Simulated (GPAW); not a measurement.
# ZnS (F-43m) in GPAW: further runs

Aim: see how the results for ZnS move with the level of theory and the settings. Levels: BLYP, SCAN, PBE, LDA. Tasks: equation of state, band structure.

All numbers are computed with GPAW 26.7.0; they aren't measurements. Logs are shortened: lines on timing, memory, paths and dates and some standing lists are left out, and cuts for length are marked. The log counts tension as positive stress, the text compression.

**What was measured.**

“Electronic, vibrational, and thermodynamic properties of ZnS (zincblende and rocksalt structure)”, 2009, arxiv:0911.5022 quotes, for a bulk crystal of ZnS: band gap 3.85 eV (direct) at 19 K; bulk modulus 76.9 GPa.

How close the calculation comes is told below.

## Step 1: The crystal as given

The structure is cubic, space group F-43m (No. 216). Conventional cell: a = 5.404 Å, b = 5.404 Å, c = 5.404 Å, α = 90.00°, β = 90.00°, γ = 90.00°. Around Zn (site symmetry -43m) lie 4 S at 2.34 Å. S (site symmetry -43m) has 4 Zn at 2.34 Å as nearest neighbours.

## Step 2: Equation of state, BLYP

The input, run.py:

```python
from ase import Atoms
from ase.eos import EquationOfState
from ase.io import Trajectory
from ase.units import GPa
from gpaw import GPAW, PW, setup_paths

setup_paths.insert(0, '.')

atoms = Atoms(['Zn', 'S'],
              cell=[[0.0, 2.702, 2.702],
                    [2.702, 0.0, 2.702],
                    [2.702, 2.702, 0.0]],
              scaled_positions=[[0.75, 0.75, 0.75],
                                [0.0, 0.0, 0.0]],
              pbc=True)

traj = Trajectory('eos.traj', 'w')
volumes, energies = [], []
for x in [0.94, 0.96, 0.98, 1.0, 1.02, 1.04, 1.06]:
    a = atoms.copy()
    a.set_cell(atoms.cell * x**(1 / 3), scale_atoms=True)
    calc = GPAW(mode=PW(600),
                xc='BLYP',
                kpts={'size': (7, 7, 7), 'gamma': True},
                occupations={'name': 'fermi-dirac', 'width': 0.05},
                nbands=18,
                convergence={'density': 1e-05, 'energy': 1e-05},
                eigensolver='davidson',
                maxiter=150,
                txt=f'eos-{x:.2f}.txt')
    a.calc = calc
    energies.append(a.get_potential_energy(force_consistent=True))
    volumes.append(a.get_volume())
    p = -a.get_stress()[:3].mean() / GPa
    calc.write(f'eos-{x:.2f}.gpw')
    traj.write(a)
    print(f'{x:.2f} {volumes[-1]:10.4f} A^3 {energies[-1]:14.6f} eV {p:9.3f} GPa', flush=True)

v0, e0, B = EquationOfState(volumes, energies, eos='birchmurnaghan').fit()
print(f'V0 = {v0:.4f} A^3, E0 = {e0:.6f} eV, B0 = {B / GPa:.2f} GPa')
```

Potentials or basis: PAW data sets generated in the run's folder for this functional, pw.

Run with:

```bash
> gpaw-setup -f BLYP S Zn
> OMP_NUM_THREADS=1 python run.py
```

What it wrote:

```text
__  _  _
 | _ |_)|_||  |
 |__||  | ||/\| - 26.7.0

Input parameters:
  mode=PW(ecut=600.0),
  convergence={'density': 1e-05, 'energy': 1e-05},
  eigensolver=Davidson(niter=2),
  kpts=MonkhorstPack(size=(7, 7, 7), gamma=True),
  maxiter=150,
  nbands=18,
  occupations=Occupations(name='fermi-dirac', width=0.05),
  xc=XC(name='BLYP')

Diagonalizing LCAO Hamiltonian
Converting LCAO to pw mode

                    Zn

       S

Atoms  # Å, Bohr magnetons
|   | symbol |        x |        y |        z |    initial magnetic moments |
|---|--------|----------|----------|----------|-----------------------------|
| 0 |     Zn | 3.970262 | 3.970262 | 3.970262 | ( 0.0000,  0.0000,  0.0000) |
| 1 |      S | 0.000000 | 0.000000 | 0.000000 | ( 0.0000,  0.0000,  0.0000) |

Unit cell  # Å
| periodic |        x |        y |        z |  lengths |    angles |
|----------|----------|----------|----------|----------|-----------|
|      yes | 0.000000 | 2.646842 | 2.646842 | 3.743199 | 60.000000 |
|      yes | 2.646842 | 0.000000 | 2.646842 | 3.743199 | 60.000000 |
|      yes | 2.646842 | 2.646842 | 0.000000 | 3.743199 | 60.000000 |

Number of symmetries: 24
Symmetry operations  # r_c * U_cc + t_c -> r_c
|    | kind |            matrix            |
|----|------|------------------------------|
|  0 |  E   |  1, 0, 0,  0, 1, 0,  0, 0, 1 |
|  1 |  σ   |  1, 0, 0,  0, 0, 1,  0, 1, 0 |
|  2 |  σ   |  1, 0,-1,  0, 1,-1,  0, 0,-1 |
|  3 |  C3  |  1, 0,-1,  0, 0,-1,  0, 1,-1 |
|  4 |  C3  |  1,-1, 0,  0,-1, 1,  0,-1, 0 |
|  5 |  σ   |  1,-1, 0,  0,-1, 0,  0,-1, 1 |
|  6 |  σ   |  0, 1, 0,  1, 0, 0,  0, 0, 1 |
|  7 |  C3  |  0, 1, 0,  0, 0, 1,  1, 0, 0 |
|  8 |  C2  |  0, 1,-1,  1, 0,-1,  0, 0,-1 |
|  9 |  S4  |  0, 1,-1,  0, 0,-1,  1, 0,-1 |
| 10 |  C3  |  0, 0, 1,  1, 0, 0,  0, 1, 0 |
| 11 |  σ   |  0, 0, 1,  0, 1, 0,  1, 0, 0 |
| 12 |  S4  |  0, 0,-1,  1, 0,-1,  0, 1,-1 |
| 13 |  C3  |  0, 0,-1,  0, 1,-1,  1, 0,-1 |
| 14 |  S4  |  0,-1, 1,  1,-1, 0,  0,-1, 0 |
| 15 |  C2  |  0,-1, 1,  0,-1, 0,  1,-1, 0 |
| 16 |  C3  |  0,-1, 0,  1,-1, 0,  0,-1, 1 |
| 17 |  S4  |  0,-1, 0,  0,-1, 1,  1,-1, 0 |
| 18 |  S4  | -1, 1, 0, -1, 0, 1, -1, 0, 0 |
| 19 |  C3  | -1, 1, 0, -1, 0, 0, -1, 0, 1 |
| 20 |  C3  | -1, 0, 1, -1, 1, 0, -1, 0, 0 |
| 21 |  S4  | -1, 0, 1, -1, 0, 0, -1, 1, 0 |
| 22 |  σ   | -1, 0, 0, -1, 1, 0, -1, 0, 1 |
| 23 |  C2  | -1, 0, 0, -1, 0, 1, -1, 1, 0 |

BZ-sampling:
  Number of BZ points: 343
  Number of IBZ points: 20

  Monkhorst-Pack size: [7, 7, 7]
  Monkhorst-Pack shift: [0, 0, 0]

K-points  # in reciprocal-cell coordinates
|     |                                coordinates |     weight |
|-----|--------------------------------------------|------------|
|   0 | (  0.00000000,   0.00000000,   0.00000000) | 0.00291545 |
|   1 | (  0.14285714,   0.14285714,   0.00000000) | 0.01749271 |
|   2 | (  0.14285714,   0.14285714,   0.14285714) | 0.02332362 |
|   3 | (  0.28571429,   0.14285714,   0.14285714) | 0.03498542 |
|   4 | (  0.28571429,   0.28571429,   0.00000000) | 0.01749271 |
|   5 | (  0.28571429,   0.28571429,   0.14285714) | 0.06997085 |
|   6 | (  0.28571429,   0.28571429,   0.28571429) | 0.02332362 |
|   7 | (  0.42857143,  -0.28571429,  -0.28571429) | 0.03498542 |
|   8 | (  0.42857143,   0.28571429,  -0.42857143) | 0.13994169 |
|   9 | (  0.42857143,   0.28571429,  -0.28571429) | 0.06997085 |
| ... |                                            |            |
|  19 | (  0.42857143,   0.42857143,   0.42857143) | 0.02332362 |

Plane wave coefficients: 1259
Cutoff: 600.0 eV

Spin-components: 1 (collinear spins)
Bands:           18
Projectors:      11
Spin-degeneracy: 2
Datatype:        complex128

Parallelization:
  kpt:    1
  domain: 1
  band:   1

Density:
  Valence electrons: 18.0
  Components: 1
  Grid points: [24 24 24]
  Charge: 0.0  # |e|

Potential:
  Grid points: [24 24 24]

species:
  Zn:
    name:    Zinc
    Z:       30.0
    valence: 12
    core:    18
    charge:  0.0  # [|e|]
    compensation charges:
      type: gauss
      rc: 0.37  # [Å]
      lmax: 2
    cutoffs:
      filter: 2.14  # [Å]
      core: 2.28  # [Å]
    projectors
    | kind |    occ | energy [eV] | rcut [Å] |
    |------|--------|-------------|----------|
    |   4s |  2.000 |      -5.960 |    1.286 |
    |   4p |  0.000 |      -1.110 |    1.270 |
    |   3d | 10.000 |     -10.055 |    1.180 |
    |    s |        |      21.251 |    1.286 |
    |    p |        |      26.102 |    1.270 |
    |    d |        |      17.157 |    1.180 |

    Using partial waves for Zn as LCAO basis

  S:
    name:    Sulfur
    Z:       16.0
    valence: 6
    core:    10
    charge:  0.0  # [|e|]
    compensation charges:
      type: gauss
      rc: 0.24  # [Å]
      lmax: 2
    cutoffs:
      filter: 1.77  # [Å]
      core: 1.66  # [Å]
    projectors
    | kind |    occ | energy [eV] | rcut [Å] |
    |------|--------|-------------|----------|
    |   3s |  2.000 |     -17.111 |    0.974 |
    |   3p |  4.000 |      -6.865 |    0.979 |
    |    s |        |      10.101 |    0.974 |
    |    p |        |      20.346 |    0.979 |
    |    d |        |       0.000 |    0.900 |

    Using partial waves for S as LCAO basis

Reference energy: -59734.185231  # eV

eigensolver:
  Davidson
  Converge bands: occupied
  niter=2

density mixing:
  MSR1-Mixer
  Pratt-step length: 0.05
  Maximum mixing coefficient: 0.75
  Old densities: 10
  SVD Regularization: 0.005
  Good broyden scale: 1.0
  Trust region scale: 1.0
  Backstep threshold: 4.0
  History deletion threshold: 6.0
  Fourier metric: weight=20.0, sigma=0.015

occupation numbers:
  Fermi-Dirac:
    width: 0.0500  # eV

poisson solver:
  ecut: 4800.0  # eV

xc functional:
  name: BLYP with 2 nearest neighbor stencil

convergence criteria:
- Maximum integral of absolute [dens]ity change: 1e-05 electrons / valence electron
- Maximum [total energy] change in last 3 cyles: 1e-05 eV / valence electron
- Maximum integral of absolute [eigenst]ate change: 4e-08 eV^2 / valence electron
maximum number of iterations: 150

SCF iterations
|iter     | |      energy | eigst |  dens |
|---------|-|-------------|-------|-------|
|iter:   1| |   -6.104440 | -0.05 |       |
|iter:   2| |   -6.035418 | -0.97 | -1.16 |
|iter:   3| |   -5.756888 | -1.30 | -1.19 |
|iter:   4| |   -5.708653 | -1.89 | -1.73 |
|iter:   5| |   -5.699230 | -2.88 | -2.02 |
|iter:   6| |   -5.699594 | -3.90 | -2.41 |
|iter:   7| |   -5.699595 | -5.53 | -3.47 |
|iter:   8| |   -5.699599c| -5.93 | -3.83 |
|iter:   9| |   -5.699598c| -7.00 | -4.40 |
|iter:  10| |   -5.699598c| -8.18c| -5.19c|

Converged in 10 steps
Energy contributions relative to reference atoms: (reference = -59734.185231)

Energy contributions:
  Kinetic:          20.928403
  Coulomb:         -17.610008
  Zero:              0.035106
  External:          0.000000
  Xc:               -9.053100
  Entropy:          -0.000000
  Spinorbit:         0.000000
  ----------------------------
  Free energy:      -5.699598
  Extrapolated:     -5.699598

dipole moment: (-14.230845, -14.230845, -14.230845)  # |e|*Ang

Fermi level: 5.816
Eigenvalues  # (at kpt = [0.000, 0.000, 0.000])
| band index |      eig [eV] | occ [0-2] |
|------------|---------------|-----------|
|          0 |        -8.741 |     2.000 |
|          1 |        -1.810 |     2.000 |
|          2 |        -1.810 |     2.000 |
|          3 |        -1.810 |     2.000 |
|          4 |        -1.242 |     2.000 |
|          5 |        -1.242 |     2.000 |
[... 10 lines left out ...]
|         16 |        19.744 |     0.000 |
|         17 |        19.744 |     0.000 |

Gap: 2.386 eV
Transition (v -> c):
  (s=0, k=0, n=8, [0.00, 0.00, 0.00]) -> (s=0, k=0, n=9, [0.00, 0.00, 0.00])
No difference between direct/indirect transitions

Stress tensor  # eV/Ang^3
|         x |         y |         z |
|-----------|-----------|-----------|
| -0.065657 |  0.000000 |  0.000000 |
|  0.000000 | -0.065657 | -0.000000 |
|  0.000000 | -0.000000 | -0.065657 |

# Writing to eos-0.94.gpw (mode='')
```

Run time: 75 s. Hardware: 1 thread of Arm Neoverse V1, shared host; peak memory 0.21 GiB.

What came out:

* Equilibrium volume: 21.11 Å³/atom (rough: see the caveat)
* Bulk modulus: 61 GPa (rough)

Energy against volume, from the lowest point:
```tsv
volume (Å³/atom)	energy (meV/atom)
18.543	75.02
18.938	51.62
19.332	33.19
19.727	19.22
20.121	9.30
20.516	3.01
20.910	0.00
```

Caveat: the minimum lies near or beyond the end of the volumes run.

[end of part 1 of 2]
